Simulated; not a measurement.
Interface: 6 atoms of As (001) (space group R-3m) on 6 atoms of Si (111) (Fd-3m), with vacuum above and below; the film takes the plane of Si, and the planes that meet are Si and As. Si is the base and As the film. The cell's plane (12.73 Å²) is held; the atoms relax.

```
Si As
1.0
     3.83359    0.00000    0.00000
    -1.91680    3.31999    0.00000
     0.00000    0.00000   31.34504
Si As
6 6
Cartesian
  0.0946 2.1587 7.1291
  0.0955 -0.0551 7.7742
  0.1102 -0.0636 10.1630
  2.0269 1.0431 10.9247
  2.1036 0.9988 13.2819
  0.1931 2.1019 14.1039
  2.7624 0.6184 16.3341
  -1.1139 2.8565 17.6624
  0.8428 1.7268 19.6849
  2.7396 0.6316 20.9707
  -1.0832 2.8387 23.0531
  0.8258 1.7366 24.3497
```

The calculation used DFT PBE+D3(BJ), scalar-relativistic, plane waves, PAW. Plane waves to 420 eV, a k mesh through Γ of 9×9×1 on the computed 12-atom cell and Gaussian smearing (0.10 eV); no spin polarisation. The cell repeats along c with a dipole correction in the vacuum.

| Quantity | Value |
| --- | --- |
| Strain of the film in the plane (xx, yy) | +1.3 %, +1.3 % |
| Change of the spacing along the normal in the film's bulk, strained to this plane | -1.1 % |
| Slope of the mean potential in base and film | +0.112, +0.036 eV/Å (too steep for a band offset to be read) |

Q: Predict the excess energy of the cell (the interface and two free faces) over the base's bulk and the strained film's bulk.

A: 3.25 J/m².

Q: Give the work of separation (rigid parts).

A: 1.07 J/m².

Q: Predict the gap of the stack on the mesh.

A: None (metal or semimetal).

Gaps are read on the k points sampled, so a band crossing between them can be missed.

Cost: 3 runs of about 17 core-minutes in all, on Intel Xeon Platinum 8259CL (Skylake/Cascade Lake) (shared hosts).